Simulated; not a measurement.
Cs2LiIrC6N6: a ladder of calculations

Cell of run 1: a computed structure from the Materials Project (it need not be an observed phase).

Space group Fm-3m (No. 225); a = 10.8597 Å.

```
site  Wyckoff  site symmetry       x       y       z
  Cs       8c           -43m  0.7500  0.7500  0.7500
  Li       4b           m-3m  0.5000  0.5000  0.5000
  Ir       4a           m-3m  0.0000  0.0000  0.0000
   C      24e           4m.m  0.1862  0.5000  0.5000
   N      24e           4m.m  0.7057  0.5000  0.5000
```

One atom of each set is listed; the run and its k-mesh use a cell of 16 atoms with edges of 7.68, 7.68, 7.68 Å.

All runs are DFT with the program (plane waves and PAW, scalar-relativistic unless spin–orbit coupling is named, Γ-centred meshes, Fermi–Dirac smearing where given) in this cell.

Run 1: PBE, atoms as given; 420 eV, 5×5×5 k-points, smearing 0.05 eV.
Run 2: r2SCAN, atoms as given; 500 eV, 5×5×5 k-points, smearing 0.05 eV.
Run 3: PBE, gradients read without the response of the cores, atoms as given; 420 eV, 5×5×5 k-points, smearing 0.05 eV.

(1) What does each run give, and what moves the gradients most?

## Answers

(1) 

| run | C V_zz (η) | N V_zz (η) |
| --- | --- | --- |
| 1 | -4.77 (0.00) | -7.43 (0.00) |
| 2 | -5.16 (0.00) | -7.70 (0.00) |
| 3 | -4.69 (0.00) | -7.43 (0.00) |

V_zz in 10²¹ V/m²; 2 of the 5 sets of like atoms are followed. Against run 1, the gradient tensors on these sites move by at most 0.39 in run 2 (C), 0.07 in run 3 (C). Taken one at a time, the functional (r2SCAN with its higher cutoff) moves the tensors on these sites by up to 0.39 (largest principal value of the change, on C), the response of the cores by 0.07 (C).

Without spin–orbit coupling the gradients at and beside Ir can be off by some per cent, at some sites by more. In runs 1, 2, 3 the atoms aren't at the calculated equilibrium (largest force 0.42, 1.3, 0.42 eV/Å).

Timing: 3 timed runs behind this (inputs of 16 atoms) took 25 to 59 s of wall time each, on one thread of Arm Neoverse V1. Launch command: `dft run input.yaml --threads 1 --pin off --max-ram 2560MiB --backend cpu --events-out ev --progress --plain --runs-dir out`. The hosts were shared with other jobs. The program was a development build.
